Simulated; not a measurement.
ZrSeS:

```
CELL_PARAMETERS angstrom
3.75002 0.00000 0.00000
-1.87501 3.24762 0.00000
0.00000 0.00000 6.23482
ATOMIC_POSITIONS crystal
Zr 0.00000 0.00000 0.01251
Se 0.66667 0.33333 0.75338
S 0.33333 0.66667 0.23411
```

The cell comes from a database or a generator and needn't be the stable form of this composition.

```yaml
Program: an electronic-structure code
Task: relaxation of cell and atoms
Functional: PBEsol
Dispersion: D3(BJ)
Potentials_or_basis: built-in PAW
Cutoff: "420 eV (not typed: the program's choice for these potentials)"
k_mesh: 8 × 8 × 5
Occupations: fermi-dirac, width 0.05 eV
Spin: no spin polarisation
```

At the start: volume 25.31 Å³/atom.

Question: Where does the relaxation end?

Answer: It ends after 7 steps and the volume is 21.59 Å³/atom (-14.7 %); space group P3m1 (No. 156, to 0.05 Å).

The path:
| step | energy change (eV) | largest force (eV/Å) | volume (Å³) |
| --- | --- | --- | --- |
| 1 | 0.0000 | 0.1633 | 75.93 |
| 2 | -0.1202 | 0.1886 | 66.05 |
| 3 | -0.1592 | 0.1446 | 63.88 |
| 4 | -0.1632 | 0.0326 | 65.22 |
| 5 | -0.1638 | 0.0033 | 64.73 |
| 6 | -0.1638 | 0.0003 | 64.77 |
| 7 | -0.1629 | 0.0004 | 64.77 |

Final structure:
```
Zr Se S
1.0
     3.62460    0.00000    0.00000
    -1.81230    3.13900    0.00000
     0.00000    0.00000    5.69279
Zr Se S
1 1 1
Direct
  0.00000 0.00000 0.01326
  0.66667 0.33333 0.72428
  0.33333 0.66667 0.26246
```

Caveat: the plane-wave basis is chosen anew once the cell has moved, so the energies of steps on either side of that aren't comparable; the PAW data sets come from PBE, with cores solved anew for the run's functional, which leaves a small shift of forces and pressure.

Run time: the PBEsol+D3(BJ) cell relaxation behind this (3 atoms in its input) took 2 min of wall time on 2 threads of Intel Xeon at 2.5 GHz (Skylake/Cascade Lake), with a peak memory of 0.47 GiB. The command was `dft run input.yaml --threads 2 --pin off --max-ram 5632MiB --backend cpu --events-out ev --progress --plain --runs-dir out`. The host was shared, so the time is rough. The program was a development build.
